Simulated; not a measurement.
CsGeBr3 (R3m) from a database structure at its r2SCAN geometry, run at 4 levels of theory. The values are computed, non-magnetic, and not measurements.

The LDA input:
```yaml
crystal:
  lattice:
    - [4.0969537366, -3.9786243149, 0.0084803527]
    - [4.0969537366, 3.9786243149, 0.0084803527]
    - [-0.2453369342, 0.0, 5.7056266142]
  atoms:
    - { symbol: Cs, position: [0.8946429213, 0.8946429213, 0.6039306486] }
    - { symbol: Ge, position: [0.3683591934, 0.3683591934, 0.1302218457] }
    - { symbol: Br, position: [0.3987158261, 0.3987158261, 0.5732005144] }
    - { symbol: Br, position: [0.398700736, 0.9253813233, 0.0998734957] }
    - { symbol: Br, position: [0.9253813233, 0.398700736, 0.0998734957] }
kpoints:
  mp_grid: { grid: [4, 4, 4] }
  band_path:
    path:
      - [0.0, 0.0, 0.0]
      - [0.5, 0.5, -0.5]
      - [0.5277032631, 0.4999990392, -0.4722969013]
      - [0.4999980615, 0.4722823301, 0.4722987576]
      - [0.5000025866, -9.9637e-06, -2.5866e-06]
      - [0.4861498531, -1.68605e-05, 0.486146966]
      - [0.5138506623, 0.4861406846, 9.281e-07]
      - [0.499998898, 0.4999926228, 1.102e-06]
    npoints: 1
hamiltonian:
  xc: lda
scf:
  occupations: { method: fixed }
  n_extra_bands: 5
output:
  forces: true
  stress: true
  eigenvalues: true
  write_density: true
  write_potential: true
  elf: true
  volumetric_format: npy
```

Main results, then, where recorded, the levels near the gap in eV from the Fermi energy (columns number the bands from 0), one row a point of the path (Γ, T, H₂, H₀, L, S₀, S₂, F):
```
Crystal: 5 atoms, lattice volume = 186.023 Å³
Symmetry: 2 space group operations
Space group: Cm (ITA 8)
```
```
Basis set: ecut = 420 eV, 3635 PW (Γ)
Bands: 27, of which v1, the nominal top of the filled ones, is band 22 counted from 1 (21 counted from 0)
k-points: 24 of 64 (time reversal used)
Free energy (F): -17807.507652 eV
Fermi energy:    3.413487 eV
--- Forces (eV/Å), atoms counted from 1 ---
  atom   1  Cs    -0.00474      0.00000      0.00319
  atom   2  Ge      0.04352      0.00000    -0.02933
  atom   3  Br    -0.00657      0.00000      0.01817
  atom   4  Br    -0.01612    -0.00987      0.00398
  atom   5  Br    -0.01612      0.00987      0.00398
--- Stress (GPa, compression-positive) ---
       -1.786069       0.000000      -0.013250
        0.000000      -1.805888       0.000000
       -0.013250       0.000000      -1.796841
  P = ⅓ Tr σ = -1.7963 GPa (-17.963 kbar)
```
```tsv
band_17	band_18	band_19	band_20	band_21	band_22	band_23	band_24
-2.371	-2.182	-2.073	-2.073	-2.041	2.765	3.789	3.789
-2.859	-1.729	-1.729	-1.717	0.000	1.273	1.489	1.489
-2.863	-1.740	-1.738	-1.718	-0.036	1.295	1.505	1.536
-2.863	-1.740	-1.738	-1.718	-0.036	1.295	1.505	1.536
-2.451	-2.383	-2.323	-2.195	-1.487	2.249	4.295	4.597
-2.629	-2.420	-2.379	-1.736	-0.729	1.777	1.978	4.611
-2.629	-2.420	-2.379	-1.736	-0.729	1.777	1.978	4.611
-2.630	-2.421	-2.379	-1.734	-0.723	1.771	1.969	4.611
```

The LDA gap is direct at T: 1.27 eV.

Task: In the first input these blocks are replaced (the band path and keys that only write files left aside):
```yaml
hamiltonian:
  xc: pbe
scf:
  occupations: { method: fixed }
  n_extra_bands: 10
magnetization:
  noncollinear: true
  spin_orbit: true
```
What comes out?

Result:
```
Basis set: ecut = 420 eV, 3635 PW (Γ)
Bands: 54, of which v1, the nominal top of the filled ones, is band 44 counted from 1 (43 counted from 0)
k-points: 24 of 64 (time reversal used)
Free energy (F): -18326.380896 eV
Fermi energy:    3.796061 eV
--- Forces (eV/Å), atoms counted from 1 ---
  atom   1  Cs    -0.00508      0.00000      0.00343
  atom   2  Ge      0.20423      0.00000    -0.13767
  atom   3  Br      0.02364      0.00000      0.17833
  atom   4  Br    -0.11138    -0.13950    -0.02205
  atom   5  Br    -0.11138      0.13950    -0.02205
--- Stress (GPa, compression-positive) ---
        0.798146       0.000000       0.065806
        0.000000       0.895524       0.000000
        0.065807       0.000000       0.851352
  P = ⅓ Tr σ = 0.8483 GPa (8.483 kbar)
```
```tsv
band_34	band_35	band_36	band_37	band_38	band_39	band_40	band_41	band_42	band_43	band_44	band_45	band_46	band_47	band_48	band_49
-2.528	-2.528	-2.438	-2.438	-2.204	-2.204	-2.003	-2.003	-1.979	-1.979	3.060	3.060	3.961	3.961	3.965	3.965
-2.834	-2.834	-2.038	-2.038	-1.740	-1.740	-1.729	-1.729	0.000	0.000	1.334	1.334	1.538	1.538	1.605	1.605
-2.839	-2.838	-2.047	-2.039	-1.757	-1.743	-1.735	-1.730	-0.048	-0.021	1.350	1.366	1.553	1.574	1.635	1.642
-2.839	-2.838	-2.047	-2.039	-1.757	-1.743	-1.735	-1.730	-0.048	-0.021	1.350	1.366	1.553	1.574	1.635	1.642
-2.581	-2.581	-2.501	-2.501	-2.335	-2.335	-2.210	-2.210	-1.502	-1.502	2.291	2.291	4.478	4.478	4.668	4.668
-2.710	-2.677	-2.578	-2.567	-2.390	-2.371	-1.834	-1.832	-0.743	-0.729	1.813	1.824	2.037	2.052	4.645	4.645
-2.710	-2.677	-2.578	-2.567	-2.390	-2.371	-1.834	-1.832	-0.743	-0.729	1.813	1.824	2.037	2.052	4.645	4.645
-2.693	-2.693	-2.574	-2.574	-2.380	-2.380	-1.831	-1.831	-0.729	-0.729	1.812	1.812	2.036	2.036	4.645	4.645
```
PBE+SOC gives a direct gap of 1.33 eV at T. With the atoms held, the mean pressure is +0.85 GPa (compression positive).

Task: In the first input these blocks are replaced (the band path and keys that only write files left aside):
```yaml
hamiltonian:
  xc: r2scan
```
What comes out?

Result:
```
Basis set: ecut = 500 eV, 4735 PW (Γ)
Bands: 27, of which v1, the nominal top of the filled ones, is band 22 counted from 1 (21 counted from 0)
k-points: 24 of 64 (time reversal used)
Free energy (F): -18373.597499 eV
Fermi energy:    3.559605 eV
--- Forces (eV/Å), atoms counted from 1 ---
  atom   1  Cs    -0.00038      0.00000      0.00027
  atom   2  Ge      0.00063      0.00000    -0.00042
  atom   3  Br      0.00009      0.00000      0.00031
  atom   4  Br    -0.00014    -0.00028    -0.00010
  atom   5  Br    -0.00014      0.00028    -0.00010
--- Stress (GPa, compression-positive) ---
       -0.003582       0.000000       0.006678
        0.000000       0.006075       0.000000
        0.006678       0.000000       0.001757
  P = ⅓ Tr σ = 0.0014 GPa (0.014 kbar)
```
```tsv
band_17	band_18	band_19	band_20	band_21	band_22	band_23	band_24
-2.640	-2.448	-2.338	-2.338	-2.277	3.567	4.320	4.320
-3.127	-1.999	-1.999	-1.988	0.000	1.664	1.854	1.854
-3.130	-2.009	-2.007	-1.989	-0.033	1.686	1.869	1.896
-3.130	-2.009	-2.007	-1.989	-0.033	1.686	1.869	1.896
-2.696	-2.643	-2.572	-2.454	-1.599	2.577	4.908	5.094
-2.883	-2.661	-2.622	-2.006	-0.778	2.132	2.308	4.998
-2.883	-2.661	-2.622	-2.006	-0.778	2.132	2.308	4.998
-2.884	-2.662	-2.623	-2.004	-0.772	2.125	2.300	4.998
```
With r2SCAN the gap is 1.66 eV and direct, at T. The mean stress is close to zero (0.00 GPa).

Task: In the first input these blocks are replaced (the band path and keys that only write files left aside):
```yaml
hamiltonian:
  xc: hse06
```
What comes out?

Result:
```
Basis set: ecut = 420 eV, 3635 PW (Γ)
Bands: 27, of which v1, the nominal top of the filled ones, is band 22 counted from 1 (21 counted from 0)
k-points: 24 of 64 (time reversal used)
Exchange kernel: α = 0.2500, screened, ω = 0.2079 Å⁻¹, Wigner–Seitz truncation, v(0) = 1046.6167 eV·Å³, q-mesh 4×4×4
hybrid outer 1: dexx = +1.150e-2 eV, tail = 5.69e-5 eV
hybrid outer 2: dexx = +1.193e-6 eV, tail = 3.14e-8 eV, Δε = 4.11e-3 eV, ΔF = 7.65e-3 eV/Å
hybrid outer 3: dexx = +3.683e-10 eV, tail = 7.08e-10 eV, Δε = 6.25e-5 eV, ΔF = 1.55e-4 eV/Å
Free energy (F): -18332.405020 eV
Fermi energy:    3.400794 eV
--- Forces (eV/Å), atoms counted from 1 ---
  atom   1  Cs    -0.00563      0.00000      0.00380
  atom   2  Ge      0.02086      0.00000    -0.01408
  atom   3  Br    -0.01509      0.00000    -0.01141
  atom   4  Br    -0.00007      0.01548      0.01083
  atom   5  Br    -0.00007    -0.01548      0.01083
--- Stress (GPa, compression-positive) ---
        0.316489       0.000000      -0.025156
        0.000000       0.278944       0.000000
       -0.025156       0.000000       0.296036
  P = ⅓ Tr σ = 0.2972 GPa (2.972 kbar)
```
```tsv
band_17	band_18	band_19	band_20	band_21	band_22	band_23	band_24
-2.965	-2.762	-2.612	-2.612	-2.549	3.763	4.664	4.664
-3.384	-2.280	-2.280	-2.274	0.000	2.002	2.203	2.203
-3.388	-2.290	-2.289	-2.273	-0.034	2.025	2.219	2.245
-3.388	-2.290	-2.289	-2.273	-0.034	2.025	2.219	2.245
-3.019	-2.942	-2.886	-2.742	-1.730	2.993	5.255	5.519
-3.187	-2.976	-2.932	-2.289	-0.838	2.507	2.696	5.536
-3.187	-2.976	-2.932	-2.289	-0.838	2.507	2.696	5.536
-3.188	-2.976	-2.932	-2.287	-0.831	2.500	2.687	5.535
```
With HSE06 the gap is 2.00 eV and direct, at T. The mean stress, +0.3 GPa, is small, and the program warns that its thresholds are loose for a hybrid's stress.

Totals of different functionals, or with and without spin-orbit coupling, can't be compared.

Only the levels marked +SOC include spin-orbit coupling.

The meshes of the hybrids are coarse, so their gaps aren't converged to the digits shown.

Run times: 7 timed runs behind this (inputs of 5 atoms) needed 2.9 s to 2.4 min of wall time each (median 17 s), on 4 threads of Intel Xeon Platinum 8488C (Sapphire Rapids). Among them: LDA single point, 2.9 s; PBE band structure, 4.7 s; r2SCAN single point, 5.5 s; PBE relaxation, 18 s; r2SCAN relaxation, 35 s; HSE06 single point, 2.4 min. Launch command: `dft run input.yaml --threads 4 --pin off --max-ram 5529MiB --backend cpu --events-out ev --progress --plain --runs-dir out`. Each time covers all that its run computed. The hosts were shared, so the times are rough. The program was a development build.
